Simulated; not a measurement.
input.yaml

```yaml
crystal:
  lattice:
    - [3.8129156129, 0.0, 0.0]
    - [-1.9064578065, 3.3020817833, 0.0]
    - [0.0, 0.0, 6.6433548311]
  atoms:
    - { symbol: Ba, position: [0.3333333333, 0.6666666667, 0.25] }
    - { symbol: Ba, position: [0.6666666667, 0.3333333333, 0.75] }
    - { symbol: O, position: [0.0, 0.0, 0.5] }
    - { symbol: O, position: [0.0, 0.0, 0.0] }
basis:
  ecutwfc: 420
kpoints:
  mp_grid: { grid: [6, 6, 4] }
hamiltonian:
  xc: pbe0
scf:
  occupations: { method: gaussian, width: 0.02 }
output:
  forces: true
  stress: true
  eigenvalues: true
  populations: true
  dos: { projected: true, de: 0.02 }
  bader: false
```

Command:
```bash
dft run input.yaml --threads 2 --pin off --max-ram 5120MiB --backend cpu --events-out ev --progress --plain --runs-dir out
```

Method: DFT PBE0, scalar-relativistic, plane waves, PAW.

Part of what the program printed, abridged (final results; tables in files aren't shown):

```
SCF 3 converged in 8 iterations: F = -13046.236097 eV  dr2 = 7.00e-9
  Residual-converged pass: ⟨swp⟩=4.0  Hψ=1139  notcnv=0  max |occ|·‖R‖ = 2.4e-6 eV (tolerance 2.4e-6 eV) dr2=6.04e-9  dr2_onsite=2.43e-10  max |Δocc| = 0.0e0
hybrid outer 2: dexx = +1.380e-6 eV, tail = 3.19e-8 eV, Δε = 3.96e-3 eV (about 1.55e-4 eV left of the loop's levels)
hybrid SCF converged: 2 outer / 14 inner (+3 warm-up), last move |dexx| = 1.38e-6 eV, tail = 3.19e-8 eV
Stability not checked: this state was not tested for a lower state beside it, because the functional holds exact exchange (a hybrid, or Hartree-Fock), whose exchange loop this test does not read (fock_operator; see scf.lower_state_search)
Free energy (F): -13046.236099 eV
Frozen-core exchange: fock
Harris-Foulkes:  -13046.236099 eV  (|F-HF|=6.37e-9)
Internal energy: -13046.236099 eV  (E = F + TS)
E sigma→0 (E₀):  -13046.236099 eV
Fermi energy:    9.748949 eV
--- Per-component energies (eV) ---
  E_band       = -84.204774
  E_kinetic    = 691.456098
  E_local      = -1116.780690  (includes V_loc(G=0)·N_el)
  E_nonlocal   = 207.011307
  E_hartree    = 402.452118
  E_xc         = -376.963644
  E_vxc        = -360.152319  (∫ρ·V_xc dr)
  E_exx        = -89.767721  (= α·E_x^exact, valence–valence)
  E_paw        = -10795.376835  (= ΣΔE_a)
  E_vpaw       = -131.114987  (= ΣTr[D̂ρ^β])
  E_aug_tail   = 0.004741  (compensation charges beyond the density's cutoff)
  E_ewald      = -1967.915615
  E_core_change = -0.355868  (= ΣΔE_core)
  E_smearing   =  0.000000  (= −TS)
--- Forces (eV/Å), atoms counted from 1 ---
  atom   1  Ba     0.00000000     0.00000000     0.00000000
  atom   2  Ba     0.00000000     0.00000000     0.00000000
  atom   3  O      0.00000000     0.00000000     0.00000000
  atom   4  O      0.00000000     0.00000000     0.00000000
--- Stress (GPa, compression-positive) ---
       -1.640935       0.000000       0.000000
        0.000000      -1.640935       0.000000
        0.000000       0.000000      -1.704172
  P = ⅓ Tr σ = -1.6620 GPa (-16.620 kbar)
--- Band table (eV; the first three rows and the last of 21) ---
  k-point 0: bands = ["-19.9361", "-19.6812", "-9.8195", "-9.1014", "-3.3757", "-3.3395", "-3.3207", "-3.3207", "-3.2450", "-3.2450", "5.2727", "6.4594", "6.4594", "6.5145", "6.5145", "7.4892", "12.7088", "13.4268", "13.8204", "14.9093"]
  k-point 1: bands = ["-19.9003", "-19.7202", "-9.7126", "-9.2045", "-3.3819", "-3.3555", "-3.3093", "-3.3093", "-3.2557", "-3.2557", "5.5287", "6.4545", "6.4545", "6.4934", "6.4934", "7.0571", "13.1651", "13.5165", "14.0935", "15.1704"]
  k-point 2: bands = ["-19.8119", "-19.8119", "-9.4567", "-9.4567", "-3.3797", "-3.3797", "-3.2822", "-3.2822", "-3.2822", "-3.2822", "6.2146", "6.2146", "6.4608", "6.4608", "6.4608", "6.4608", "13.6158", "13.6158", "15.2294", "15.2294"]
  k-point 20: bands = ["-19.5392", "-19.5392", "-9.5359", "-9.5359", "-4.6808", "-4.6808", "-3.7961", "-3.7961", "-3.5487", "-3.5487", "5.5208", "5.5208", "6.5864", "6.5864", "7.4028", "7.4028", "14.2792", "14.2792", "15.0891", "15.0891"]
--- Löwdin populations: 4 sites ---
  site symbol q [e]
     0     Ba      8.2625
     1     Ba      8.2625
     2      O      7.3833
     3      O      7.3833
  spilling = 0.022136 (of n_electrons = 32.000000)
```

Self-consistency was reached.

The run took 47 s on 2 threads of Arm Neoverse V1, on a shared host, peak memory 1.9 GiB.